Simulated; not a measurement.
The calculation used an electronic-structure code, DFT PBE, scalar-relativistic, plane waves, PAW.

Structure of Cu3Sn:

```
CELL_PARAMETERS angstrom
4.30316 0.00000 0.00000
0.00000 5.54399 0.00000
0.00000 0.00000 4.90756
ATOMIC_POSITIONS crystal
Cu 0.50000 0.00000 0.29292
Cu 0.00000 0.50000 0.70708
Cu 0.00000 0.24576 0.15295
Cu 0.00000 0.75424 0.15295
Cu 0.50000 0.74576 0.84705
Cu 0.50000 0.25424 0.84705
Sn 0.00000 0.00000 0.65287
Sn 0.50000 0.50000 0.34713
```

Settings: cutoff 420 eV, Γ-centred mesh 8×8×8 on the computed 8-atom cell, Gaussian smearing of 0.10 eV; no spin polarisation.

Levels along Γ–X–S–Y–Γ–Z–U–R–T–Z | X–U | Y–T | S–R, in eV from the Fermi level, sorted by energy at each point. Points in fractions of the primitive reciprocal vectors: Γ (0.000 0.000 0.000), X (0.500 0.000 0.000), S (0.500 0.500 0.000), Y (0.000 0.500 0.000), Z (0.000 0.000 0.500), U (0.500 0.000 0.500), R (0.500 0.500 0.500), T (0.000 0.500 0.500).
```tsv
point	k (1/Å, with 2π)	band 67	band 68	band 69	band 70	band 71	band 72	band 73
Γ	0.000	-2.04	-1.90	-1.61	-1.23	0.84	1.46	1.80
-	0.104	-2.06	-1.92	-1.60	-1.23	1.12	1.38	1.74
-	0.209	-2.11	-1.96	-1.56	-1.24	1.10	1.33	1.65
-	0.313	-2.09	-2.03	-1.52	-1.26	0.63	0.66	1.95
-	0.417	-2.12	-2.06	-1.47	-1.29	0.02	0.07	1.63
-	0.521	-2.06	-1.99	-1.40	-1.36	-0.52	-0.45	1.27
-	0.626	-1.90	-1.72	-1.48	-1.31	-0.97	-0.87	1.03
X	0.730	-1.68	-1.68	-1.36	-1.36	-1.15	-1.15	0.99
-	0.811	-1.65	-1.65	-1.56	-1.56	-0.83	-0.83	1.00
-	0.892	-1.82	-1.82	-1.46	-1.46	-0.34	-0.34	1.02
-	0.973	-1.97	-1.97	-1.24	-1.24	0.20	0.20	1.04
-	1.054	-2.06	-2.06	-0.98	-0.98	0.68	0.68	1.02
-	1.135	-2.10	-2.10	-0.68	-0.68	0.84	0.84	1.04
-	1.216	-2.12	-2.12	-0.39	-0.39	0.60	0.60	1.22
S	1.297	-2.13	-2.13	-0.23	-0.23	0.45	0.45	1.29
-	1.401	-2.11	-2.11	-0.28	-0.28	0.27	0.27	1.53
-	1.505	-1.99	-1.99	-0.39	-0.39	-0.03	-0.03	2.02
-	1.610	-1.79	-1.79	-0.51	-0.51	-0.30	-0.30	2.44
-	1.714	-1.51	-1.51	-0.60	-0.60	-0.51	-0.51	2.38
-	1.818	-1.16	-1.16	-0.65	-0.65	-0.60	-0.60	2.12
-	1.923	-0.96	-0.96	-0.72	-0.72	-0.32	-0.32	1.70
Y	2.027	-0.94	-0.94	-0.74	-0.74	-0.01	-0.01	1.35
-	2.108	-1.11	-1.01	-0.69	-0.49	-0.44	0.46	0.91
-	2.189	-1.34	-1.10	-0.84	-0.49	-0.22	0.38	0.95
-	2.270	-1.54	-1.21	-1.18	-0.39	-0.23	0.31	1.46
-	2.351	-1.70	-1.54	-1.27	-0.84	0.11	0.59	1.53
-	2.432	-1.81	-1.81	-1.40	-1.12	0.53	0.77	1.74
-	2.513	-1.99	-1.88	-1.55	-1.21	0.83	1.02	2.11
Γ	2.594	-2.04	-1.90	-1.61	-1.23	0.84	1.46	1.80
-	2.685	-2.04	-2.04	-1.61	-0.92	0.69	1.22	1.57
-	2.776	-2.04	-1.93	-1.62	-0.27	0.30	0.73	1.42
-	2.868	-2.03	-1.62	-1.54	-0.18	0.24	0.54	1.42
-	2.959	-2.02	-1.62	-1.11	-0.62	-0.18	1.15	1.73
-	3.051	-2.02	-1.60	-1.00	-0.65	-0.50	1.26	1.53
-	3.142	-1.95	-1.58	-1.32	-0.71	-0.15	0.96	1.28
Z	3.234	-1.82	-1.57	-1.49	-0.79	0.30	0.48	1.29
-	3.338	-1.84	-1.59	-1.49	-0.80	-0.12	-0.04	1.98
-	3.442	-1.88	-1.65	-1.49	-0.85	-0.83	-0.67	2.68
-	3.546	-1.94	-1.76	-1.51	-1.51	-1.13	-0.90	1.93
-	3.651	-2.00	-1.96	-1.91	-1.63	-1.35	-1.02	1.31
-	3.755	-2.16	-2.06	-1.86	-1.83	-1.40	-1.20	0.88
-	3.859	-2.21	-2.02	-1.99	-1.64	-1.44	-1.42	0.71
U	3.964	-2.15	-2.15	-1.73	-1.73	-1.49	-1.49	0.82
-	4.045	-2.14	-2.14	-1.77	-1.77	-1.52	-1.52	0.93
-	4.126	-2.14	-2.14	-1.86	-1.86	-1.60	-1.60	1.29
-	4.207	-2.16	-2.16	-1.94	-1.94	-1.71	-1.71	1.85
-	4.287	-2.21	-2.21	-1.99	-1.99	-1.79	-1.79	2.55
-	4.368	-2.25	-2.25	-2.03	-2.03	-1.85	-1.85	3.36
-	4.449	-2.21	-2.21	-2.08	-2.08	-1.88	-1.88	4.24
R	4.530	-2.17	-2.17	-2.11	-2.11	-1.89	-1.89	4.98
-	4.635	-2.20	-2.20	-1.95	-1.95	-1.80	-1.80	4.68
-	4.739	-2.19	-2.19	-1.62	-1.62	-1.54	-1.54	4.25
-	4.843	-2.19	-2.19	-1.25	-1.25	-1.03	-1.03	3.85
-	4.947	-2.20	-2.20	-0.78	-0.78	-0.33	-0.33	3.46
-	5.052	-2.21	-2.21	-0.17	-0.17	0.50	0.50	3.01
-	5.156	-2.23	-2.23	0.58	0.58	1.42	1.42	2.34
T	5.260	-2.24	-2.24	1.34	1.34	1.52	1.52	2.27
-	5.341	-2.24	-2.23	1.00	1.29	1.53	1.63	2.16
-	5.422	-2.21	-2.19	0.59	1.05	1.25	1.74	2.13
-	5.503	-2.16	-2.14	0.12	0.85	0.94	1.19	1.80
-	5.584	-2.09	-2.07	-0.38	0.51	0.68	0.69	1.55
-	5.665	-2.03	-1.94	-0.84	-0.11	0.47	0.58	1.40
-	5.746	-1.90	-1.76	-1.22	-0.59	0.34	0.51	1.32
Z	5.827	-1.82	-1.57	-1.49	-0.79	0.30	0.48	1.29
X	5.827	-1.68	-1.68	-1.36	-1.36	-1.15	-1.15	0.99
-	5.918	-1.80	-1.80	-1.34	-1.34	-1.17	-1.17	1.23
-	6.010	-2.00	-2.00	-1.33	-1.33	-1.22	-1.22	1.79
-	6.101	-2.14	-2.14	-1.34	-1.34	-1.32	-1.32	2.00
-	6.193	-2.19	-2.19	-1.44	-1.44	-1.38	-1.38	1.56
-	6.284	-2.19	-2.19	-1.57	-1.57	-1.42	-1.42	1.16
-	6.376	-2.17	-2.17	-1.69	-1.69	-1.47	-1.47	0.91
U	6.467	-2.15	-2.15	-1.73	-1.73	-1.49	-1.49	0.82
Y	6.467	-0.94	-0.94	-0.74	-0.74	-0.01	-0.01	1.35
-	6.559	-1.30	-1.30	-0.28	-0.28	0.03	0.03	1.41
-	6.650	-1.63	-1.63	0.15	0.15	0.30	0.30	1.61
-	6.742	-1.86	-1.86	0.35	0.35	0.76	0.76	2.07
-	6.833	-2.03	-2.03	0.61	0.61	1.02	1.02	2.60
-	6.925	-2.15	-2.15	0.94	0.94	1.19	1.19	2.77
-	7.016	-2.22	-2.22	1.29	1.29	1.30	1.30	2.55
T	7.107	-2.24	-2.24	1.34	1.34	1.52	1.52	2.27
S	7.107	-2.13	-2.13	-0.23	-0.23	0.45	0.45	1.29
-	7.199	-2.13	-2.13	-0.47	-0.47	0.12	0.12	1.62
-	7.290	-2.12	-2.12	-0.89	-0.89	-0.46	-0.46	2.32
-	7.382	-2.12	-2.12	-1.29	-1.29	-1.00	-1.00	3.15
-	7.473	-2.12	-2.12	-1.63	-1.63	-1.42	-1.42	3.97
-	7.565	-2.11	-2.11	-1.90	-1.90	-1.70	-1.70	4.64
-	7.656	-2.11	-2.11	-2.09	-2.09	-1.84	-1.84	4.91
R	7.747	-2.17	-2.17	-2.11	-2.11	-1.89	-1.89	4.98
```

Cost: 1 run of about 5.7 core-minutes, on Arm Neoverse V2 (shared hosts).